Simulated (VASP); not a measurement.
# GaAs (Pmm2) in VASP: notebook

One crystal, GaAs, is run at these levels: PBEsol; tasks: single point.

Program: VASP 6.6.1. These are calculated values, not measurements. Logs are shortened: lines on timing, memory, paths and dates and some standing lists are left out, and cuts for length are marked.

## Step 1: The structure

It takes space group Pmm2 (No. 25, orthorhombic). Conventional cell: a = 2.675 Å, b = 5.269 Å, c = 2.822 Å, α = 90.00°, β = 90.00°, γ = 90.00°. As (site symmetry mm2) is surrounded by 4 As at 2.68 to 2.82 Å and 2 Ga at 2.82 Å. Around Ga (site symmetry mm2) lie 4 Ga at 2.68 to 2.82 Å and 2 As at 2.82 Å.

Measurements of this composition are mostly on another form, of space group No. 216.

## Step 2: Single point, PBEsol

INCAR reads:

```
SYSTEM = GaAs
PREC = Accurate ; ENCUT = 800
EDIFF = 1E-6 ; ISMEAR = 0
SIGMA = 0.05 ; LREAL = .FALSE.
LASPH = .TRUE. ; NELM = 100
ALGO = Normal ; ISIF = 2
LWAVE = .FALSE. ; LCHARG = .FALSE.
GGA = PS ; NBANDS = 16
ADDGRID = .FALSE.
```

KPOINTS reads:

```
Automatic mesh
0
G
  12 6 12
  0 0 0
```

POSCAR reads:

```
GaAs
1.0
    2.6750630000      0.0000000000      0.0000000000
    0.0000000000      5.2694780000      0.0000000000
    0.0000000000      0.0000000000      2.8221000000
As Ga
1 1
Direct
    0.0141310000      0.0026390000     -0.0361220000
   -0.0024510000      0.4976780000      0.6388620000
```

Potentials or basis: VASP PAW PBE potentials, release 64 (As, Ga_h).

On the command line:

```sh
cat potpaw_PBE.64/As/POTCAR potpaw_PBE.64/Ga_h/POTCAR > POTCAR
mpirun -np 1 vasp_std > vasp.out
```

OUTCAR:

```text
SYSTEM = GaAs
   PREC = Accurate
   ENCUT = 800
   EDIFF = 1E-6
   ISMEAR = 0
   LREAL = .FALSE.
   LASPH = .TRUE.
   NELM = 100
   ISIF = 2
   GGA = PS

 Found    436 irreducible k-points:

 Following reciprocal coordinates:
            Coordinates               Weight
  0.000000  0.000000  0.000000      1.000000
  0.083333  0.000000  0.000000      2.000000
  0.166667  0.000000  0.000000      2.000000
  0.250000  0.000000  0.000000      2.000000
  0.333333  0.000000  0.000000      2.000000
  0.416667  0.000000  0.000000      2.000000
   k-points           NKPTS =    436   k-points in BZ     NKDIM =    436   number of bands    NBANDS=     16
   number of dos      NEDOS =    301   number of ions     NIONS =      2
   total plane-waves  NPLWV =  39200
   dimension x,y,z NGX =    28 NGY =   50 NGZ =   28
   dimension x,y,z NGXF=    56 NGYF=  100 NGZF=   56
   ions per type =               1   1
   NGX,Y,Z   is equivalent  to a cutoff of  17.40, 15.77, 16.49 a.u.
   NGXF,Y,Z  is equivalent  to a cutoff of  34.80, 31.55, 32.99 a.u.
 SYSTEM =  GaAs
   PREC   = accura    normal or accurate (medium, high low for compatibility)
   ISTART =      0    job   : 0-new  1-cont  2-samecut
   ICHARG =      2    charge: 1-file 2-atom 10-const
   ISPIN  =      1    spin polarized calculation?
   LNONCOLLINEAR =      F non collinear calculations
   LSORBIT =      F    spin-orbit coupling
   LASPH  =      T    aspherical Exc in radial PAW
   ENCUT  =  800.0 eV  58.80 Ry    7.67 a.u.   6.17 12.15  6.51*2*pi/ulx,y,z
   NELM   =    100;   NELMIN=  2; NELMDL= -5     # of ELM steps
   EDIFF  = 0.1E-05   stopping-criterion for ELM
   LREAL  =      F    real-space projection
   EDIFFG = 0.1E-04   stopping-criterion for IOM
   NSW    =      0    number of steps for IOM
   IBRION =     -1    ionic relax: 0-MD 1-quasi-New 2-CG
   NFREE  =      0    steps in history (QN), initial steepest desc. (CG)
   ISIF   =      2    stress and relaxation
   ISYM   =      2    0-nonsym 1-usesym 2-fastsym
   POTIM  = 0.5000    time-step for ionic-motion
   TEBEG  =    0.0;   TEEND  =   0.0 temperature during run
   PSTRESS=    0.0 pullay stress
   NELECT =      18.0000    total number of electrons
   NUPDOWN=      -1.0000    fix difference up-down
   EMIN   =  10.00;   EMAX   =-10.00  energy-range for DOS
   EFERMI =   0.00;   METHOD = LEGACY
   ISMEAR =     0;   SIGMA  =   0.05  broadening in eV -4-tet -1-fermi 0-gaus
   EFERMI_NEDOS =   21; number of points for ismear=-14 and -15
   IALGO  =     38    algorithm
   IMIX   =      4    mixing-type and parameters
     AMIX     =   0.40;   BMIX     =  1.00
     AMIX_MAG =   1.60;   BMIX_MAG =  1.00
  volume/ion in A,a.u.               =      19.89       134.23
  Fermi-wavevector in a.u.,A,eV,Ry     =   1.256824  2.375052 21.491839  1.579606
  Thomas-Fermi vector in A             =   2.390513
   LORBIT       =      0    0 simple, 1 ext, 2 COOP (PROOUT), +10 PAW based schemes
   GGA     = PS    functional components
   LHFCALC =     F    Hartree Fock is set to
   AEXX    =    0.0000 exact exchange contribution
   IVDW    =     0    specifies the selected vdW correction
   LEPSILON=     F    determine dielectric tensor
   LRPA    =     F    only Hartree local field effects (RPA)
 non-spin polarized calculation
 Gauss-broadening in eV      SIGMA  =   0.05
  energy-cutoff  :      800.00
  volume of cell :       39.78
 maximum number of plane-waves:      2068
 NGX is ok and might be reduce to    28
   NGX = 13   NGY = 25   NGZ = 13

 number of electron      18.0000000 magnetization

 Free energy of the ion-electron system (eV)
  ---------------------------------------------------
  ext. energy  EPLUGINS =         0.00000000
  ---------------------------------------------------
  free energy    TOTEN  =        -8.29810643 eV

  energy without entropy =       -8.29707513  energy(sigma->0) =       -8.29759078

 E-fermi :   5.8902     XC(G=0): -10.6501

 val. band max:        5.8898712855   @ k =   0.3333   0.5000  -0.2500
 cond. band min:       5.8909955870   @ k =   0.4167   0.5000   0.4167
 fundamental gap:      0.0011243015
 Fermi energy:         5.8901574726

 k-point     1 :       0.0000    0.0000    0.0000
  band No.  band energies     occupation
      1      -9.0681      2.00000
      2      -8.9675      2.00000
      3      -8.7041      2.00000
      4      -8.6362      2.00000
      5      -8.5827      2.00000
      6      -7.7956      2.00000
[... 8 lines left out ...]
     15      17.6516      0.00000
     16      18.1406      0.00000

 k-point     2 :       0.0833    0.0000    0.0000
  band No.  band energies     occupation
      1      -9.0426      2.00000
      2      -8.9569      2.00000
      3      -8.7027      2.00000
      4      -8.6516      2.00000
      5      -8.5940      2.00000
      6      -7.6628      2.00000
[... 8 lines left out ...]
     15      17.9569      0.00000
     16      18.7892      0.00000

 k-point     3 :       0.1667    0.0000    0.0000
  band No.  band energies     occupation
      1      -8.9879      2.00000
      2      -8.9160      2.00000
      3      -8.6993      2.00000
      4      -8.6925      2.00000
      5      -8.6247      2.00000
      6      -7.2646      2.00000
[... 8 lines left out ...]
     15      17.5781      0.00000
     16      18.4021      0.00000

 k-point     4 :       0.2500    0.0000    0.0000
  band No.  band energies     occupation
      1      -8.9528      2.00000
      2      -8.8256      2.00000
      3      -8.7482      2.00000
      4      -8.6936      2.00000
      5      -8.6662      2.00000
      6      -6.6108      2.00000
[... 8 lines left out ...]
     15      18.2961      0.00000
     16      19.0109      0.00000

 k-point     5 :       0.3333    0.0000    0.0000
  band No.  band energies     occupation
      1      -8.9332      2.00000
      2      -8.8019      2.00000
      3      -8.7238      2.00000
      4      -8.7073      2.00000
      5      -8.6884      2.00000
      6      -5.7421      2.00000
[... 8 lines left out ...]
     15      19.1755      0.00000
     16      19.8048      0.00000

 k-point     6 :       0.4167    0.0000    0.0000
  band No.  band energies     occupation
      1      -8.9214      2.00000
      2      -8.8405      2.00000
      3      -8.7372      2.00000
      4      -8.6846      2.00000
      5      -8.6486      2.00000
      6      -4.8012      2.00000
[... 8 lines left out ...]
     15      20.0382      0.00000
     16      20.4267      0.00000

 [... further k-points ...]

------------------------ aborting loop because EDIFF is reached ----------------------------------------

  FORCE on cell =-STRESS in cart. coord.  units (eV):
  Direction    XX          YY          ZZ          XY          YZ          ZX
  --------------------------------------------------------------------------------------
  -------------------------------------------------------------------------------------
  Total       -0.3564520     -0.6104946     -1.4977898     -0.0001680     -0.0207225      0.0106986
  in kB      -14.3561392    -24.5877285    -60.3236273     -0.0067679     -0.8346022      0.4308879
  external PRESSURE =     -33.0891650 kB  Pullay stress =       0.0000000 kB

 VOLUME and BASIS-vectors are now :
 -----------------------------------------------------------------------------
  energy-cutoff  :      800.00
  volume of cell :       39.78
      direct lattice vectors                 reciprocal lattice vectors
     2.675063000  0.000000000  0.000000000     0.373822972  0.000000000  0.000000000
     0.000000000  5.269478000  0.000000000     0.000000000  0.189772118  0.000000000
     0.000000000  0.000000000  2.822100000     0.000000000  0.000000000  0.354346054

 POSITION                                       TOTAL-FORCE (eV/Angst)
 -----------------------------------------------------------------------------------
      0.03780      0.01391      2.72016        -0.014615     -0.053345     -0.068628
      2.66851      2.62250      1.80293         0.014615      0.053345      0.068628
 -----------------------------------------------------------------------------------
    total drift:                                0.000253     -0.001843      0.000987

  FREE ENERGIE OF THE ION-ELECTRON SYSTEM (eV)
  ---------------------------------------------------
  free  energy   TOTEN  =        -8.2981064329 eV

  energy  without entropy=       -8.2970751301  energy(sigma->0) =       -8.29759078
```

It took 2.3 min on 1 thread of Intel Xeon 6975P-C (Granite Rapids), shared host; peak memory 0.63 GiB.

The run converged, but some of its settings lie outside the range that counts as converged, so its numbers aren't taken as properties of the crystal.

Results:

- Free energy: -8.2981 eV
- Pressure: -3.3 GPa
- Largest force: 0.088 eV/Å
- Band gap on the k mesh: none (metal or under the smearing width)

Caveat: the PAW data sets were made with another functional, which shifts forces and pressure a little.

## Step 3: Single point, PBEsol

INCAR: that of step 2 with these lines changed.

```diff
@@ -2,3 +2,3 @@
 PREC = Accurate ; ENCUT = 800
-EDIFF = 1E-6 ; ISMEAR = 0
+EDIFF = 1E-6 ; ISMEAR = -5
 SIGMA = 0.05 ; LREAL = .FALSE.
```

KPOINTS is that of step 2.

POSCAR reads:

```
GaAs
1.0
    2.6750630000      0.0000000000      0.0000000000
    0.0000000000      5.2694780000      0.0000000000
    0.0000000000      0.0000000000      2.8221000000
As Ga
1 1
Direct
    0.0000000000      0.0000000000      0.0006130000
    0.0000000000      0.5000000000      0.6493870000
```

Potentials or basis: VASP PAW PBE potentials, release 64 (As, Ga_h).

On the command line:

```sh
cat potpaw_PBE.64/As/POTCAR potpaw_PBE.64/Ga_h/POTCAR > POTCAR
mpirun -np 1 vasp_std > vasp.out
```

Wall time 75 s (1 thread of Intel Xeon 6975P-C (Granite Rapids), shared host); peak memory 0.39 GiB.

The run converged, but some of its settings lie outside the range that counts as converged, so its numbers aren't taken as properties of the crystal.

Results:

* Free energy: -8.2879 eV
* Pressure: -3.5 GPa
* Largest force: 0.047 eV/Å
* Band gap on the k mesh: none (metal or under the smearing width)

Caveat: the PAW data sets were made with another functional, which shifts forces and pressure a little; tetrahedron occupations give inexact forces and stress in metals.

## Step 4: Single point, PBEsol

INCAR is that of step 3.

KPOINTS is that of step 3.

POSCAR reads:

```
GaAs
1.0
    2.6750630000      0.0000000000      0.0000000000
    0.0000000000      5.2694780000      0.0000000000
    0.0000000000      0.0000000000      2.8221000000
As Ga
1 1
Direct
    0.0141310000      0.0026390000     -0.0361220000
   -0.0024510000      0.4976780000      0.6388620000
```

Potentials or basis: VASP PAW PBE potentials, release 64 (As, Ga_h).

On the command line:

```sh
cat potpaw_PBE.64/As/POTCAR potpaw_PBE.64/Ga_h/POTCAR > POTCAR
mpirun -np 1 vasp_std > vasp.out
```

OUTCAR:

```text
SYSTEM = GaAs
   PREC = Accurate
   ENCUT = 800
   EDIFF = 1E-6
   ISMEAR = -5
   LREAL = .FALSE.
   LASPH = .TRUE.
   NELM = 100
   ISIF = 2
   GGA = PS

 Found    436 irreducible k-points:

 Following reciprocal coordinates:
            Coordinates               Weight
  0.000000  0.000000  0.000000      1.000000
  0.083333  0.000000  0.000000      2.000000
  0.166667  0.000000  0.000000      2.000000
  0.250000  0.000000  0.000000      2.000000
  0.333333  0.000000  0.000000      2.000000
[... 193 lines left out ...]

  FORCE on cell =-STRESS in cart. coord.  units (eV):
  Direction    XX          YY          ZZ          XY          YZ          ZX
  --------------------------------------------------------------------------------------
  -------------------------------------------------------------------------------------
  Total       -0.7276279     -0.5751847     -1.2094385      0.0101526     -0.0320099     -0.0182172
  in kB      -29.3052818    -23.1656168    -48.7102517      0.4088985     -1.2892016     -0.7337010
  external PRESSURE =     -33.7270501 kB  Pullay stress =       0.0000000 kB

 VOLUME and BASIS-vectors are now :
 -----------------------------------------------------------------------------
  energy-cutoff  :      800.00
  volume of cell :       39.78
      direct lattice vectors                 reciprocal lattice vectors
     2.675063000  0.000000000  0.000000000     0.373822972  0.000000000  0.000000000
     0.000000000  5.269478000  0.000000000     0.000000000  0.189772118  0.000000000
     0.000000000  0.000000000  2.822100000     0.000000000  0.000000000  0.354346054

 POSITION                                       TOTAL-FORCE (eV/Angst)
 -----------------------------------------------------------------------------------
      0.03780      0.01391      2.72016        -0.014249     -0.039644     -0.046222
      2.66851      2.62250      1.80293         0.014249      0.039644      0.046222
 -----------------------------------------------------------------------------------
    total drift:                                0.000269     -0.001715      0.000397

  FREE ENERGIE OF THE ION-ELECTRON SYSTEM (eV)
  ---------------------------------------------------
  free  energy   TOTEN  =        -8.2909911273 eV

  energy  without entropy=       -8.2909911273  energy(sigma->0) =       -8.29099113
```

OSZICAR:

```text
N       E                     dE             d eps       ncg     rms          rms(c)
DAV:   1     0.119502712769E+03    0.11950E+03   -0.12122E+04 13960   0.184E+03
DAV:   2    -0.176078525187E+01   -0.12126E+03   -0.11689E+03 14768   0.378E+02
DAV:   3    -0.820934935150E+01   -0.64486E+01   -0.63813E+01 18608   0.790E+01
DAV:   4    -0.833042990506E+01   -0.12108E+00   -0.12117E+00 16608   0.113E+01
DAV:   5    -0.833429487386E+01   -0.38650E-02   -0.38699E-02 19664   0.183E+00    0.225E+00
DAV:   6    -0.829759094506E+01    0.36704E-01   -0.88927E-02 18304   0.633E+00    0.125E+00
DAV:   7    -0.829151021991E+01    0.60807E-02   -0.10296E-02 20960   0.104E+00    0.369E-01
DAV:   8    -0.829101878019E+01    0.49144E-03   -0.12353E-03 16288   0.436E-01    0.527E-02
DAV:   9    -0.829101623358E+01    0.25466E-05   -0.59985E-05 18056   0.899E-02    0.277E-02
DAV:  10    -0.829099078356E+01    0.25450E-04   -0.96871E-06 15968   0.267E-02    0.334E-03
DAV:  11    -0.829098899382E+01    0.17897E-05   -0.63641E-07  9968   0.583E-03    0.167E-03
DAV:  12    -0.829099086381E+01   -0.18700E-05   -0.12344E-07  8288   0.335E-03    0.388E-04
DAV:  13    -0.829099112730E+01   -0.26349E-06   -0.31766E-08  7784   0.200E-03
   1 F= -.82909911E+01 E0= -.82909911E+01  d E =0.000000E+00
```

It took 2.9 min on 1 thread of Intel Xeon 6975P-C (Granite Rapids), shared host; peak memory 0.64 GiB.

These settings aren't checked as converged: the numbers below hold their error.

Results:

```yaml
Free_energy: -8.2910 eV
Pressure: -3.4 GPa
Largest_force: 0.063 eV/Å
Band_gap_on_the_k_mesh: none (metal or under the smearing width)
```

Caveat: the PAW data sets were made with another functional, which shifts forces and pressure a little; tetrahedron occupations give inexact forces and stress in metals.
